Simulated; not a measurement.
Calculated quadrupolar parameters for Al2O3

The cell is a computed structure from the Materials Project (it need not be an observed phase), atoms as given.

Space group P2_1/c (No. 14); a = 3.1570, b = 12.0167, c = 5.2025 Å, β = 105.55°.

```
site  Wyckoff  site symmetry       x       y       z
 Al1       4e              1  0.5802  0.8342  0.1581
 Al2       4e              1  0.8189  0.5668  0.1781
  O9       4e              1  0.0183  0.8738  0.0061
 O10       4e              1  0.5964  0.6944  0.0057
 O11       4e              1  0.6731  0.9921  0.3099
```

One atom of each set is listed.

Level of theory: DFT, PBE, plane waves and PAW (field gradients read without the response of the frozen cores, which leaves them typically 4 to 6 % off), scalar-relativistic, 420 eV cutoff, Γ-centred 8×2×5 k-points, Fermi–Dirac smearing 0.02 eV.

C_Q = eQV_zz/h, which is 24.18 MHz for Q = 1 b and V_zz = 10²¹ V/m²; η = (V_xx − V_yy)/V_zz.

27Al: I = 5/2, Q = 146.6 mb; ¹⁷O: I = 5/2, Q = -25.58 mb. Q values from Pyykkö, Mol. Phys. 116, 1328 (2018).

```csv
site,atoms,first shell,V_zz (10²¹ V/m²),η,C_Q (MHz)
Al1,4,5 O at 1.80–2.05 Å,-1.81,0.23,-6.41
Al2,4,5 O at 1.80–1.98 Å,1.65,0.51,5.84
O9,4,3 Al at 1.80–1.83 Å; also 1 Al at 2.81 Å,-7.54,0.19,4.66
O10,4,3 Al at 1.82–1.86 Å,-4.78,0.32,2.96
O11,4,4 Al at 1.81–2.05 Å; also 1 Al at 3.14 Å,-3.40,0.14,2.10
```

At O9 V_zz stands upright on the plane through its three neighbours (within 7°).

At this cell the PBE pressure is 7 GPa, so with PBE the cell would grow if it were relaxed. The entry's cell may itself be off.

The run took 21 s of wall time (21 s of CPU time) and 0.69 GiB at its peak, on 1 thread of AMD EPYC 9R14 (Zen 4) (x86_64; 16 cores open to the job, memory cap 3.0 GiB, no GPU), a shared host with a load of 0.2 a core.
